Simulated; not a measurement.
**AgAu: equation of state with r2SCAN**

Crystal: AgAu.

```xyz
2
Lattice="1.4576 0.8415 4.7306 -1.4576 0.8415 4.7306 0.0000 -1.6831 4.7306" Properties=species:S:1:pos:R:3 pbc="T T T"
Au    0.0000    0.0000    7.0960
Ag    0.0000    0.0000    0.0000
```

The cell comes from a database or a generator and needn't be the stable form of this composition.

| Item | Value |
| --- | --- |
| Program | unnamed code |
| Task | equation of state |
| Functional | r2SCAN |
| Potentials or basis | all-electron LAPW, scalar-relativistic |
| Basis error allowed | 0.001 eV/atom |
| k mesh | 11 × 11 × 11 |
| Occupations | fermi-dirac, width 0.05 eV |
| Spin | no spin polarisation |

```
Equilibrium volume                        : 17.37 Å³/atom
Bulk modulus at fixed shape and positions : 129 GPa
Pressure derivative of the bulk modulus   : 5.8
```

Energy against volume, from the lowest point:
```
volume (Å³/atom)  energy (meV/atom)
          16.364              26.89
          16.712              10.99
          17.060               2.33
          17.408               0.00
          17.756               3.20
          18.104              11.23
          18.453              23.46
```

All runs of the series together: 18 min on 1 thread of Intel(R) Xeon(R) Processor @ 2.50GHz (Skylake/Cascade Lake) (shared host).

Caveat: the cell was scaled at fixed shape and fractional positions, which overstates the stiffness of a crystal with free parameters, most of all of layers and chains. Spin-orbit coupling is left out, which matters for the levels of Au.
